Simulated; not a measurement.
A point defect in ZrO2

These are results of an electronic-structure code, DFT PBE, scalar-relativistic, plane waves, PAW, not measurements. Run with 420 eV cutoff, 2×2×2 k-mesh, shifted by half a step, Gaussian smearing of 0.01 eV, collinear spin in charge +1, -1 alone.

Host crystal, relaxed:

```cif
data_structure
_symmetry_space_group_name_H-M 'P 1'
_symmetry_Int_Tables_number 1
_cell_length_a 3.6174
_cell_length_b 3.6174
_cell_length_c 3.6174
_cell_angle_alpha 60.000
_cell_angle_beta 60.000
_cell_angle_gamma 60.000
_cell_volume 33.47
loop_
_atom_site_label
_atom_site_type_symbol
_atom_site_fract_x
_atom_site_fract_y
_atom_site_fract_z
_atom_site_occupancy
Zr1 Zr 0.00000 0.00000 0.00000 1
O1 O 0.25000 0.25000 0.25000 1
O2 O 0.75000 0.75000 0.75000 1
```

Supercell of 48 atoms, rows in host cell vectors: 1 1 -3; 1 1 1; 1 -3 1. Atoms relax at the host's cell, keeping the symmetry that the supercell leaves at the site. The cell is small, so energies carry finite-size errors of tenths of an eV. The host's Kohn–Sham gap is 3.32 eV. Atoms are taken from and returned to the elements' standard states. Charged cells are corrected for image charges with the computed static dielectric tensor (mean 48.3) and aligned with the host's potential at far atoms (alignment terms reach 0.59 eV; the program doubts the alignment in some charges, where it is up to 0.59 eV). No band-filling term is added, and the Fermi level counts from the host's valence band top.

Starting moments were lost in some runs.

The defect is a foreign atom on a Zr site at (0.000, 0.000, 0.000) of the host cell.

```tsv
charge	E_f at the valence band top (eV)	over the neutral state (eV)	moment (μB)	largest move (Å)	atoms near the site
+1	6.62	-0.15	1.00	0.13	8 O at 2.08 Å
0	6.77	0.00	0.00	0.12	8 O at 2.09 Å
-1	9.28	2.51	0.50	0.05	8 O at 2.17 Å
```

Among the charges computed the stable one is +1 at the valence band top, changing to 0 at 0.15 eV, changing to -1 at 2.51 eV. In charge +1, -1 the cell has partly filled bands: a level of the defect may be part filled, the carrier may sit in the host's bands, or levels may cross between the k points, so transitions that involve it are doubtful. Without the alignment that the program doubts, the level (+1/0) would lie at -0.44 eV, outside the gap, so these runs don't decide whether the defect changes charge there. Fractional moments come from partly filled bands of the small cell.

Q: Which element is it? Judge by the nearest distance in charge 0 and covalent radii.
A. Be
B. H
C. Si
D. Y
E. B

A: C. The nearest neighbour is O at 2.09 Å, and the summed covalent radii with O are 1.50 Å for B, 1.62 Å for Be, 0.97 Å for H, 1.77 Å for Si, 2.56 Å for Y, so Si fits best. Bonds can miss such sums by a tenth of an ångström or more.

Timing: 7 of the runs behind this (inputs of 2 to 48 atoms) took 1.4 to 67 s of wall time each (median 26 s), on 1 to 4 threads of Arm Neoverse V2 (where recorded). Among them: PBE single point, 6.9 s on 4 threads; PBE relaxation (3 runs), 26 to 67 s each on 4 threads. Launch command of the longest: `dft run input.yaml --threads 4 --pin off --max-ram 6144MiB --backend cpu --events-out ev --progress --plain --runs-dir out`. This isn't a like-for-like benchmark. Some machines were shared, so the times are rough. The program was a development build.
